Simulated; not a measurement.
In2Pt (Damiaoite): equation of state with PBE

In2Pt (Damiaoite):

```
Pt In
1.0
     0.00000    3.18200    3.18200
     3.18200    0.00000    3.18200
     3.18200    3.18200    0.00000
Pt In
1 2
Direct
  0.00000 0.00000 0.00000
  0.75000 0.75000 0.75000
  0.25000 0.25000 0.25000
```

```yaml
Program: an electronic-structure code
Task: equation of state
Functional: PBE
Potentials_or_basis: built-in PAW
Cutoff: 420 eV
Density_cutoff: 1680 eV
k_mesh: 7 × 7 × 7
Occupations: fermi-dirac, width 0.05 eV
Spin: no spin polarisation
```

| Item | Value |
| --- | --- |
| Equilibrium volume | 22.63 Å³/atom |
| Bulk modulus | 93 GPa |
| Pressure derivative of the bulk modulus | 5.2 |

Energy against volume, from the lowest point:
| volume (Å³/atom) | energy (meV/atom) |
| --- | --- |
| 20.190 | 96.61 |
| 20.620 | 62.76 |
| 21.049 | 37.09 |
| 21.479 | 18.77 |
| 21.908 | 6.97 |
| 22.338 | 0.91 |
| 22.767 | 0.00 |

All runs of the series together: 7.7 s on 2 threads of Intel(R) Xeon(R) Platinum 8375C CPU @ 2.90GHz (Ice Lake), on a shared host.

The run has no spin-orbit coupling, so splittings on Pt are missing. PBE usually gives volumes a little too large and moduli too small.
